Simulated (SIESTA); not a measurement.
SiO2 (Cristobalite) in SIESTA: the effect of strain zz

SiO2 (Cristobalite):

```
Si O
1.0
     4.98200    0.00000    0.00000
     0.00000    4.98200    0.00000
     0.00000    0.00000    6.68448
Si O
4 8
Direct
  0.79897 0.20103 0.75000
  0.70103 0.70103 0.50000
  0.20103 0.79897 0.25000
  0.29897 0.29897 0.00000
  0.10347 0.23989 0.82187
  0.26011 0.60347 0.07187
  0.89653 0.76011 0.32187
  0.73989 0.39653 0.57187
  0.60347 0.26011 0.92813
  0.76011 0.89653 0.67813
  0.39653 0.73989 0.42813
  0.23989 0.10347 0.17813
```

The cell isn't the ideal one: cell strained along z.

Alike in all runs:

```yaml
Program: SIESTA 5.4.2
Task: band structure
Functional: PBE
Potentials_or_basis: PseudoDojo 0.4 standard (PBE files)
Basis: DZP (energy shift 0.003 Ry)
Grid_cutoff: 800 Ry
Energy_shift: 0.003 Ry
k_mesh: 6 × 6 × 4
Occupations: fermi-dirac, width 0.05 eV
Spin: no spin polarisation
```

```tsv
strain zz	gap on the mesh (eV)	pressure (GPa)	largest force (eV/Å)
-0.04	6.31	16.8	1.89
-0.02	6.21	12.4	1.25
-0.01	6.15	10.4	0.98
0	6.09	8.5	0.77
0.01	6.02	6.8	0.62
0.02	5.95	5.1	0.58
0.04	?	?	?
```

What does the run with strain zz 0.04 give?

gap on the mesh 5.79 eV; pressure 2.0 GPa; largest force 0.80 eV/Å.

Worked out: A parabola through the other rows of the gap on the mesh, of slope -8.4 eV per unit of strain zz there, extrapolates to 5.79 eV, against the run's 5.79. A parabola through the other rows of the pressure, of slope -133 GPa per unit of strain zz there, extrapolates to 2.2 GPa, against the run's 2.0. A parabola through the other rows of the largest force, of slope 5.93 eV/Å per unit of strain zz there, extrapolates to 0.57 eV/Å, against the run's 0.80.

Caveats: the cell was measured hot, at 340 K; the basis of atomic orbitals isn't converged, which shifts pressures, moduli and gaps.

Timing: 7 timed runs behind this (PBE band structure; inputs of 12 atoms) needed 2.8 to 3.2 min of wall time each (median 2.9 min), on one thread of Intel Xeon Platinum 8375C (Ice Lake). Launch command of the longest: `siesta < SiO2.fdf > SiO2.out 2>&1`. The hosts were shared, so the times are rough.
